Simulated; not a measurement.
EuZn2Sb2:

```
CELL_PARAMETERS angstrom
4.51087 0.00000 0.00000
-2.25543 3.90652 0.00000
0.00000 0.00000 7.52255
ATOMIC_POSITIONS crystal
Eu 0.00000 0.00000 0.00000
Sb 0.33333 0.66667 0.26743
Sb 0.66667 0.33333 0.73257
Zn 0.33333 0.66667 0.63850
Zn 0.66667 0.33333 0.36150
```

The cell is a database's computed one.

```yaml
Program: an electronic-structure code
Task: relaxation of cell and atoms
Functional: PBE
Potentials_or_basis: built-in PAW
Cutoff: "420 eV (not typed: the program's choice for these potentials)"
k_mesh: 7 × 7 × 4
Occupations: fermi-dirac, width 0.05 eV
Spin: collinear spin, ferromagnetic start
Starting_moments: "[7.0, 0.0, 0.0, 0.0, 0.0] μB"
```

At the start: volume 26.51 Å³/atom.

Question: Where does the relaxation end?

Answer: It ends after 5 steps and the volume is 26.81 Å³/atom (+1.1 %); space group P-3m1 (No. 164, to 0.05 Å); moment 6.95 μB per cell.

Step by step:
```csv
step,energy change (eV),largest force (eV/Å),volume (Å³)
1,0.0000,0.1737,132.56
2,-0.0082,0.1569,135.04
3,-0.0135,0.0161,134.31
4,-0.0138,0.0049,134.05
5,-0.0144,0.0048,134.05
```

Final structure:
```
Eu Sb Zn
1.0
     4.56048    0.00000    0.00000
    -2.28024    3.94949    0.00000
     0.00000    0.00000    7.44262
Eu Sb Zn
1 2 2
Direct
  0.00000 0.00000 0.00000
  0.33333 0.66667 0.26388
  0.66667 0.33333 0.73612
  0.33333 0.66667 0.64082
  0.66667 0.33333 0.35918
```

Caveat: the plane-wave basis is chosen anew once the cell has moved, so the energies of steps on either side of that aren't comparable; a cell with one magnetic atom can't hold antiferromagnetic order, which such compounds often take; without U or exact exchange the f levels are misplaced, which can close gaps and shift moments and volumes.

Timing: the PBE cell relaxation behind this (5 atoms in its input) needed 43 s on 2 threads of Intel Xeon Platinum 8488C (Sapphire Rapids), with a peak memory of 0.7 GiB. Command: `dft run input.yaml --threads 2 --pin off --max-ram 5632MiB --backend cpu --events-out ev --progress --plain --runs-dir out`. The host was shared, and the program was a development build.
